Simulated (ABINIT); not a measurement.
Runs of ABINIT 10.8.3 (patched build) on AlAs. The structure is cubic, space group F-43m (No. 216). The conventional cell has a = 5.661 Å, b = 5.661 Å, c = 5.661 Å, α = 90.00°, β = 90.00°, γ = 90.00°. Around As (site symmetry -43m) lie 4 Al at 2.45 Å. Al (site symmetry -43m) has 4 As at 2.45 Å as nearest neighbours. 

| task | level | potentials or basis | spin | k mesh | cutoff (eV) | fine-grid cutoff | mesh quality | gap on the mesh (eV) | pressure (GPa) | V0 of scaled cells (Å³/atom) | B0 (GPa) |
| --- | --- | --- | --- | --- | --- | --- | --- | --- | --- | --- | --- |
| single point | r2SCAN | JTH PAW PBE v2.0 | off | 3 × 3 × 3 | 653 | 1251.72 eV | coarse | 2.31 | 1.6 | - | - |
| equation of state | LDA | JTH PAW LDA v2.0 | off | 8 × 8 × 8 | 408 | 816.342 eV | not flagged | - | - | (a) | 76 |
| band structure | PBEsol | JTH PAW PBE v2.0 sp | off | 8 × 8 × 8 | 544 | 1088.46 eV | not flagged | 1.31 | (b) | - | - |
| equation of state | LDA | JTH PAW LDA v2.0 sp | off | 8 × 8 × 8 | 544 | 1088.46 eV | not flagged | - | - | 22.34 | 76 |
| band structure | rPW86PBE | JTH PAW PBE v2.0 | off | 8 × 8 × 8 | 544 | 1088.46 eV | not flagged | 1.58 | 4.6 | - | - |
| band structure | LDA-VWN | JTH PAW LDA v2.0 | SOC, no magnetisation | 8 × 8 × 8 | 544 | 1088.46 eV | not flagged | 1.25 | -1.4 | - | - |
| equation of state | LDA-PZ | JTH PAW LDA v2.0 | off | 8 × 8 × 8 | 544 | 1088.46 eV | not flagged | - | - | 22.28 | 76 |
| equation of state | HCTH407 | JTH PAW PBE v2.0 | off | 8 × 8 × 8 | 544 | 1088.46 eV | not flagged | - | - | 23.79 | (d) |
| band structure | BLYP | JTH PAW PBE v2.0 sp | off | 8 × 8 × 8 | 544 | 1088.46 eV | not flagged | 1.70 | 5.1 | - | - |
| single point | PBEsol | JTH PAW PBE v2.0 | off | 3 × 3 × 3 | 544 | 1088.46 eV | coarse | 1.82 | 1.8 | - | - |
| band structure | LDA-Teter | JTH PAW LDA v2.0 | off | 8 × 8 × 8 | 544 | 1088.46 eV | not flagged | 1.35 | (c) | - | - |
| band structure | LDA | JTH PAW LDA v2.0 | SOC, no magnetisation | 8 × 8 × 8 | 544 | 1088.46 eV | not flagged | 1.25 | -1.3 | - | - |

Alike in all rows: cell as given; smearing fermi-dirac 0.05 eV.

Question: Fill in the values left out.

Answer: (a) 22.27; (b) 0.9; (c) -1.2; (d) 63.

Caveats: some runs use coarse meshes; the PAW data sets were made with another functional, which shifts forces and pressure a little (some runs); pressures at fixed basis lie under the slope of the energies (some runs); this set keeps more shells in the core, which shifts pressures and gaps (some runs); an odd mesh through Γ misses points on the zone boundary, where band edges often lie (some runs).

A k mesh can miss the band edges, and rows without SOC leave out spin-orbit coupling on As.

The runs don't all hold the same shells in valence.

Runs at the PBE level aren't shown here.

Run times: 12 timed runs behind this (inputs of 2 atoms) took 9.5 s to 6.7 min of wall time each (median 57 s), on one thread of Arm Neoverse V1 or Intel Xeon Platinum 8259CL (Skylake/Cascade Lake). Among them: PBEsol single point, 9.5 s; BLYP band structure, 34 s; LDA equation of state (2 runs), 54 to 59 s each; LDA-Teter band structure, 57 s; HCTH407 equation of state, 2.3 min; LDA band structure with spin-orbit coupling, 6.7 min. Launch command: `abinit run.abi > log 2>&1`. The times give a sense of scale, and aren't a controlled comparison. The hosts were shared with other jobs.
